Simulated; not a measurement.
# Run record: LaMg₂Ni

LaMg₂Ni is taken as an experimental structure (space group Cmcm), 8 atoms in the cell. Source: COD entry 1532041; it may be a high-temperature, high-pressure or metastable form.

All numbers below come from DFT, PBE, PAW, plane waves, scalar-relativistic (development build ahead of 0.2.0).

The input:

```yaml
crystal:
  lattice:
    - [2.1133, -5.1515, 0.0]
    - [2.1133, 5.1515, 0.0]
    - [0.0, 0.0, 8.36]
  atoms:
    - { symbol: La, position: [0.55971, 0.44029, 0.75] }
    - { symbol: La, position: [0.44029, 0.55971, 0.25] }
    - { symbol: Ni, position: [0.27339, 0.72661, 0.75], spin: 2.0 }
    - { symbol: Ni, position: [0.72661, 0.27339, 0.25], spin: -2.0 }
    - { symbol: Mg, position: [0.8457, 0.1543, 0.5552] }
    - { symbol: Mg, position: [0.1543, 0.8457, 0.0552] }
    - { symbol: Mg, position: [0.1543, 0.8457, 0.4448] }
    - { symbol: Mg, position: [0.8457, 0.1543, 0.9448] }
magnetization:
  spin_polarized: true
hamiltonian:
  xc: pbe
  pseudopotentials: { kind: paw }
basis:
  ecutwfc: 420
kpoints:
  mp_grid: { grid: [6, 6, 3] }
scf:
  occupations: { method: gaussian, width: 0.1 }
  lower_state_search: "off"
output:
  forces: true
  stress: true
```

Launched as:
```sh
dft run input.yaml --threads 2 --pin off --max-ram 5120MiB --backend cpu --events-out ev --progress --plain --runs-dir out
```

Program output, abridged:

```
Pseudopotentials: kind: paw
Pseudopotential: La, paw, valence charge 11, recommended cutoff 420 eV (normal), La.paw
Pseudopotential: Ni, paw, valence charge 18, recommended cutoff 420 eV (normal), Ni.paw
Pseudopotential: Mg, paw, valence charge 10, recommended cutoff 420 eV (normal), Mg.paw
Functional definition: PBE
Crystal: 8 atoms, lattice volume = 182.025 Å³
Basis set: ecut = 420 eV, 3549 PW (Γ), exchange–correlation on 80×80×120 points (8 copies of the dense FFT grid, shifted against one another)
Bands: 62, of which v1, the nominal top of the filled ones, is band 49 counted from 1 (48 counted from 0)
Symmetry: 4 space group operations
Space group: Amm2 (ITA 38), of the structure as read, at distance tolerance 5.7e-5 Å
Magnetic group: BNS 63.460 (UNI 558), of the structure as read, at distance tolerance 5.7e-5 Å
k-points: 26 of 108 (time reversal used)
Non-local potential: La, projectors of the file, l = 0: 3, l = 1: 2, l = 2: 2, l = 3: 3
Non-local potential: Ni, projectors of the file, l = 0: 3, l = 1: 2, l = 2: 3, l = 3: 1
Non-local potential: Mg, projectors of the file, l = 0: 3, l = 1: 2, l = 2: 1
Initial density: superposition of atomic densities (chi_scale 0.1, normalization cell, long waves kept (reshape's long-wave potential 0.00 eV rms))
Starting moments: Σ|m| = 4 μB on 2 of 8 sites
Starting magnetic order: antiferromagnet; an inversion exchanges its spin sublattices: spin-degenerate at every k-point
Initial wavefunctions: pseudopotential atomic-orbital guess
Functional: x = pbe(κ = 0.804, μ = 0.2195149727645171), c = pbe(β = 0.06672455060314922)
iter 1 solved again at ethr=9.34e-4 eV; its pass at ethr=3.10e-3 eV (dr2=9.15e-1 eV) is discarded
SCF iter   1: F=—  HF=-31875.764730 eV  |F-HF|=—  |Δ(HF+E_count)|=         —  Δρ=6.36e-2 (↑6.36e-2 ↓6.36e-2)  dr2=8.96e-1  dr2_m=6.59e0  M=-0.000 μB ∫|m|=1.783 μB  β_m=0.30  ethr=9.34e-4  ⟨swp⟩=1.0  Hψ=15951  notcnv=0
Mixer restart at iter 1: flushing history
preconditioner: auto → Kerker (q_TF=auto, 2.461 Å⁻¹)  [metal: Δε(μ)=0.020 eV  Ē_g=7.365 eV  σ=0.100 eV  W_gap=0.12  n_scr=42 (ndim 8)  ℏωp=18.7 eV  f_vac=0.000  D(μ)=6.68/eV (n_scr^D=58)]
spin=Collinear: Kerker preconditioning applied to the charge; magnetization (m = ρ↑ − ρ↓) channel mixes plain (no charge-response kernel on spin).
spin-set hold released at iteration 1 (the charge has settled, or the pull on large starting moments outlasts its swing): the magnetisation degrees of freedom join the quasi-Newton model from the next iteration; the mixer history was flushed
SCF iter   2: F=—  HF=-31876.211011 eV  |F-HF|=—  |Δ(HF+E_count)|=   4.46e-1  Δρ=5.33e-2 (↑5.33e-2 ↓5.33e-2)  dr2=1.15e0  dr2_m=4.55e0  M=0.000 μB ∫|m|=1.439 μB  β_m=0.52  ethr=9.14e-4  ⟨swp⟩=3.7  Hψ=4385  notcnv=0
SCF iter   3: F=—  HF=-31881.086966 eV  |F-HF|=—  |Δ(HF+E_count)|=    4.88e0  Δρ=1.33e-1 (↑1.33e-1 ↓1.33e-1)  dr2=1.12e2  dr2_m=1.35e-1  M=-0.001 μB ∫|m|=1.436 μB  β_m=0.28  ethr=9.14e-4  ⟨swp⟩=4.9  Hψ=8438  notcnv=0  defer=333  recentre
SCF iter   4: F=—  HF=-31876.809637 eV  |F-HF|=—  |Δ(HF+E_count)|=    4.28e0  Δρ=1.14e-2 (↑1.14e-2 ↓1.13e-2)  dr2=1.48e-1  dr2_m=2.03e-1  M=0.000 μB ∫|m|=0.573 μB  β_m=0.44  ethr=9.14e-4  ⟨swp⟩=3.1  Hψ=7639  notcnv=0  defer=304
SCF iter   5: F=—  HF=-31876.808454 eV  |F-HF|=—  |Δ(HF+E_count)|=   1.18e-3  Δρ=2.75e-3 (↑2.64e-3 ↓2.75e-3)  dr2=1.25e-2  dr2_m=7.51e-3  M=-0.000 μB ∫|m|=0.266 μB  β_m=0.72  ethr=1.51e-4  ⟨swp⟩=2.0  Hψ=4930  notcnv=0  defer=365
SCF iter   6: F=—  HF=-31876.835389 eV  |F-HF|=—  |Δ(HF+E_count)|=   2.69e-2  Δρ=6.18e-3 (↑6.14e-3 ↓6.18e-3)  dr2=2.27e-1  dr2_m=3.18e-4  M=-0.000 μB ∫|m|=0.077 μB  β_m=0.72  ethr=1.27e-5  ⟨swp⟩=2.0  Hψ=5556  notcnv=0  defer=365
SCF iter   7: F=—  HF=-31876.836553 eV  |F-HF|=—  |Δ(HF+E_count)|=   1.16e-3  Δρ=6.83e-3 (↑6.83e-3 ↓5.56e-3)  dr2=2.52e-1  dr2_m=1.02e-3  M=0.002 μB ∫|m|=0.032 μB  β_m=0.43  ethr=1.27e-5  ⟨swp⟩=2.0  Hψ=5703  notcnv=0  defer=365
SCF iter   8: F=—  HF=-31876.824333 eV  |F-HF|=—  |Δ(HF+E_count)|=   1.22e-2  Δρ=1.99e-3 (↑1.94e-3 ↓1.99e-3)  dr2=2.59e-2  dr2_m=1.21e-3  M=0.000 μB ∫|m|=0.032 μB  β_m=0.61  ethr=1.27e-5  ⟨swp⟩=2.0  Hψ=5753  notcnv=0  defer=365
SCF iter   9: F=—  HF=-31876.822974 eV  |F-HF|=—  |Δ(HF+E_count)|=   1.36e-3  Δρ=7.01e-4 (↑7.01e-4 ↓6.87e-4)  dr2=3.46e-3  dr2_m=2.08e-4  M=0.000 μB ∫|m|=0.017 μB  β_m=0.64  ethr=1.27e-5  ⟨swp⟩=1.7  Hψ=3408  notcnv=0  defer=364
SCF iter  10: F=—  HF=-31876.822861 eV  |F-HF|=—  |Δ(HF+E_count)|=   1.13e-4  Δρ=2.18e-4 (↑2.08e-4 ↓2.18e-4)  dr2=3.66e-4  dr2_m=1.25e-5  M=0.000 μB ∫|m|=0.008 μB  β_m=0.70  ethr=3.53e-6  ⟨swp⟩=1.7  Hψ=2979  notcnv=0  defer=364
SCF iter  11: F=—  HF=-31876.822863 eV  |F-HF|=—  |Δ(HF+E_count)|=   1.84e-6  Δρ=6.46e-5 (↑6.46e-5 ↓6.35e-5)  dr2=2.57e-5  dr2_m=1.34e-7  M=0.000 μB ∫|m|=0.002 μB  β_m=0.85  ethr=3.74e-7  ⟨swp⟩=2.0  Hψ=3668  notcnv=0  defer=364
SCF iter  12: F=—  HF=-31876.822913 eV  |F-HF|=—  |Δ(HF+E_count)|=   5.06e-5  Δρ=1.37e-5 (↑1.37e-5 ↓1.37e-5)  dr2=1.49e-6  dr2_m=1.53e-8  M=-0.000 μB ∫|m|=0.001 μB  β_m=0.85  ethr=2.63e-8  ⟨swp⟩=2.0  Hψ=3419  notcnv=0  defer=364
iter 13 did not close the SCF: its close was put off for a magnetic moment that had not settled (scf_convergence_deferred on its scf_iter line)
SCF iter  13: F=-31876.822913 eV  HF=-31876.822913 eV  |F-HF|=9.05e-9  |Δ(HF+E_count)|=   8.19e-9  Δρ=2.66e-6 (↑1.93e-6 ↓2.66e-6)  dr2=2.39e-8  dr2_m=3.54e-9  M=-0.000 μB ∫|m|=0.000 μB  β_m=0.92  ethr=1.02e-10  ⟨swp⟩=3.8  Hψ=12123  notcnv=0
iter 14 did not close the SCF: its close was put off for a magnetic moment that had not settled (scf_convergence_deferred on its scf_iter line)
SCF iter  14: F=-31876.822913 eV  HF=-31876.822913 eV  |F-HF|=1.24e-9  |Δ(HF+E_count)|=   1.66e-8  Δρ=8.26e-7 (↑8.26e-7 ↓7.81e-7)  dr2=2.81e-9  dr2_m=4.97e-10  M=-0.000 μB ∫|m|=0.000 μB  β_m=0.96  ethr=2.44e-11  ⟨swp⟩=2.0  Hψ=8972  notcnv=0
SCF iter  15: F=-31876.822913 eV  HF=-31876.822913 eV  |F-HF|=3.72e-8  |Δ(HF+E_count)|=   5.11e-9  Δρ=2.62e-6 (↑2.62e-6 ↓2.54e-6)  dr2=3.89e-8  dr2_m=7.57e-11  M=-0.000 μB ∫|m|=0.000 μB  ethr=2.87e-12  ⟨swp⟩=1.2  Hψ=8826  notcnv=0
WARN: the starting moments were not kept: the SCF closed with an absolute magnetisation of 6.7e-5 μB, where they sum to 4 μB in size (2 sites). That is at most 0.1 of that sum. Measured as dr2_m measures the in/out step, that magnetisation stands 1.4e-10 eV from none, at or under the dr2_threshold of 1.0e-7 eV: it is no larger than a step whose dr2_m would equal this threshold. The system may hold no moment; this SCF shows only that its start led to no more than that. [...]
SCF 1 converged in 15 iterations: F = -31876.822913 eV  dr2 = 3.89e-8
  greatest PAW one-centre occupation: 1.001 electrons in one spin orbital (limit 2), on the Ni atom at site 2 (counted from 0), in its partial waves of l = 1
SCF converged after 15 iterations
Magnetization: -0.0000 μB (49.0000 up, 49.0000 down)
Absolute magnetization: 0.0001 μB (∫|ρ↑−ρ↓|, with the PAW one-centre terms)
Spin contamination: 0.0000 ħ² per cell (⟨S²⟩ above its minimum at these occupations)
Per-site moments (μB) at R_I (Å): [(5.8263e-6, 1.2168), (-6.3032e-6, 1.2168), (2.6074e-6, 1.1426), (-1.5208e-6, 1.1426), (-1.5505e-8, 1.1426), (-7.9805e-8, 1.1426), (-7.9805e-8, 1.1426), (-1.5505e-8, 1.1426)]
Free energy (F): -31876.822913 eV
Harris-Foulkes:  -31876.822913 eV  (|F-HF|=3.72e-8)
Internal energy: -31876.789779 eV  (E = F + TS)
E sigma→0 (E₀):  -31876.806346 eV
Entropy (-TS):   -0.033134 eV (-4.142 meV/atom)
Fermi energy:    9.364943 eV
--- Per-component energies (eV) ---
  E_band       = -2253.404534
  E_kinetic    = 1253.456139
  E_local      = -17348.585518  (includes V_loc(G=0)·N_el)
  E_nonlocal   = 1852.751848
  E_hartree    = 6976.910370
  E_xc         = -560.979653
  E_vxc        = -659.023080  (∫ρ·V_xc dr)
  E_paw        = -15270.502536  (= ΣΔE_a)
  E_vpaw       = -1305.852261  (= ΣTr[D̂ρ^β])
  E_aug_tail   = 0.001013  (compensation charges beyond the density's cutoff)
  E_ewald      = -8779.841442
  E_smearing   = -0.033134  (= −TS)
  E_closure    = -0.000000  (closes the sum)
  Σ components = -31876.822913   (vs F -31876.822913, Δ=0.00e0)
--- Forces (eV/Å), atoms counted from 1 ---
  atom   1  La     0.00000000    -0.04038004    -0.00000000
  atom   2  La     0.00000000     0.04037983     0.00000000
  atom   3  Ni     0.00000000    -0.03392135     0.00000000
  atom   4  Ni     0.00000000     0.03392120     0.00000000
  atom   5  Mg     0.00000000     0.06282354     0.04186279
  atom   6  Mg     0.00000000    -0.06282339     0.04186306
  atom   7  Mg     0.00000000    -0.06282339    -0.04186306
  atom   8  Mg     0.00000000     0.06282354    -0.04186279
  max |Σ_I F_I| component: 6.25e-8 eV/Å
--- Stress (GPa, compression-positive) ---
       -0.554029       0.000000      -0.000000
        0.000000      -0.977124      -0.000000
       -0.000000      -0.000000      -0.353248
  P = ⅓ Tr σ = -0.6281 GPa (-6.281 kbar)
```

The log names the space group Amm2, not the crystal's Cmcm, as the starting moments make like atoms unequal.

The program warns that the starting moments weren't kept.

The run took 81 s on 2 threads of Arm Neoverse N1 (shared host), peak memory 0.76 GiB.
